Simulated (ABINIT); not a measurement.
LaS:

```
CELL_PARAMETERS angstrom
0.00000 2.92700 2.92700
2.92700 0.00000 2.92700
2.92700 2.92700 0.00000
ATOMIC_POSITIONS crystal
La 0.00000 0.00000 0.00000
S 0.50000 0.50000 0.50000
```

Base run:

```yaml
Program: ABINIT 10.8.3 (patched build)
Functional: BLYP
Potentials_or_basis: JTH PAW PBE v2.0
Cutoff: 544 eV
k_mesh: 8 × 8 × 8
Occupations: fermi-dirac, width 0.05 eV
Spin: no spin polarisation
```

Its results: band gap on the k mesh none (metal or under the smearing width); pressure 6.0 GPa.

Task: After a change of settings the same cell gave: band gap on the k mesh none (metal or under the smearing width); pressure -2.9 GPa. Which change was it?
A. functional from BLYP to RPBE
B. functional from BLYP to WC
C. functional from BLYP to rPW86PBE
D. functional from BLYP to SOGGA

Result: D.

SOGGA binds more tightly than BLYP, so the same cell stands under less pressure.

Caveats: the PAW data sets were made with another functional, which shifts forces and pressure a little; spin-orbit coupling is left out, which moves the levels of the heavy elements.

Runs at the PBE level aren't shown here.

Time and hardware: 9 timed runs behind this (inputs of 2 atoms) needed 12 to 67 s of wall time each (median 60 s), on one thread of Arm Neoverse V2. For example: WC band structure, 56 s; BLYP band structure, 64 s. The times give a sense of scale, and aren't a controlled comparison. The hosts were shared, so the times are rough.
